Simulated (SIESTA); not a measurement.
## Sn2Pt under changes of volume

One of the cells (22.102 Å³/atom); the others are scaled copies at fixed shape and fractional positions:

```
Pt Sn
1.0
     0.00000    3.21250    3.21250
     3.21250    0.00000    3.21250
     3.21250    3.21250    0.00000
Pt Sn
1 2
Cartesian
  0.0000 0.0000 0.0000
  4.8187 4.8187 4.8187
  1.6062 1.6062 1.6062
```

* Program: SIESTA 5.4.2
* Functional: LDA
* Potentials or basis: PseudoDojo 0.4 standard (LDA files)
* Basis: DZP (energy shift 0.003 Ry; two zetas on semicore shells)
* Grid cutoff: 800 Ry
* Energy shift: 0.003 Ry
* k mesh: 7 × 7 × 7
* Occupations: fermi-dirac, width 0.05 eV
* Spin: no spin polarisation

```tsv
volume (Å³/atom)	energy over the lowest point (meV/atom)	pressure (GPa)
20.776	39.43	9.1
21.218	18.46	6.1
21.660	5.65	3.3
22.102	0.00	0.9
22.544	0.62	-1.2
22.986	?	?
23.428	18.04	-4.7
```

Problem. What does the run at 22.986 Å³/atom give?

Solution. Energy over the lowest point 6.87 meV/atom; pressure -3.1 GPa.

Worked out: A Birch-Murnaghan fit of order 3 (a polynomial in V^(-2/3)) to the other rows has its minimum at 22.27 Å³/atom with B0 = V·E''(V) = 110 GPa and B' = 5.3. It gives 6.88 meV/atom at 22.986 Å³/atom, against the run's 6.87, and -dE/dV = -3.2 GPa, against -3.1.

Energies are extrapolated to zero smearing.

Caveats: short orbitals over semicore shells can move pressures by several GPa; the basis of atomic orbitals isn't converged, which shifts pressures, moduli and gaps.

Timing: 7 timed runs behind this (LDA single point; inputs of 3 atoms) took 81 s to 1.7 min of wall time each (median 86 s), on one thread of Arm Neoverse V2. Launch command of the longest: `siesta Sn2Pt.fdf > Sn2Pt.out 2>&1`. The hosts were shared with other jobs.
